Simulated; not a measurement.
A crystal relaxed with r2SCAN has space group Fm-3m (No. 225) and a = 4.738 Å.

```json
{"atom": "Xx", "site": "4a", "x": "0.0000", "y": "0.0000", "z": "0.0000"}
{"atom": "N", "site": "4b", "x": "0.5000", "y": "0.0000", "z": "0.0000"}
```

The r2SCAN gap is indirect, 0.20 eV (Γ to X), below the direct gap of 0.89 eV at X. The HSE06 gap is indirect, 0.85 eV (Γ to X), below the direct gap of 1.58 eV at X. With PBE the bands overlap by 0.15 eV (counted from 1, band 15 peaks at Γ and band 16 bottoms out at X): no gap. Meshes: r2SCAN 10×10×10, HSE06 6×6×6, PBE 10×10×10.

Question: Which element is Xx?
A. Lu
B. La
C. Y
D. Sc

Answer: A. Xx is Lu: LuN (started from an entry of an open crystallographic database). Lu is surrounded by 6 N at 2.37 Å; N is surrounded by 6 Lu at 2.37 Å.

The values are computed, spin-unpolarised, and not measurements.

Spin-orbit coupling is left out.

Overlapping bands make a metal at that level, for which these meshes are coarse; small forces, stresses and energy differences are uncertain. A small overlap in a semilocal functional can be an artefact that a hybrid or GW lifts.

The meshes of the hybrids are coarse, so their gaps aren't converged to the digits shown.

Timing: 6 timed runs behind this (inputs of 2 atoms) needed 1.1 to 35 s of wall time each (median 2.2 s), on 2 threads of AMD EPYC 7R13 (Zen 3). Of these: PBE band structure, 1.2 s; r2SCAN single point, 2.1 s; r2SCAN relaxation, 4.2 s; HSE06 single point, 35 s. The times give a sense of scale, and aren't a controlled comparison. The hosts were shared with other jobs. The program was a development build.
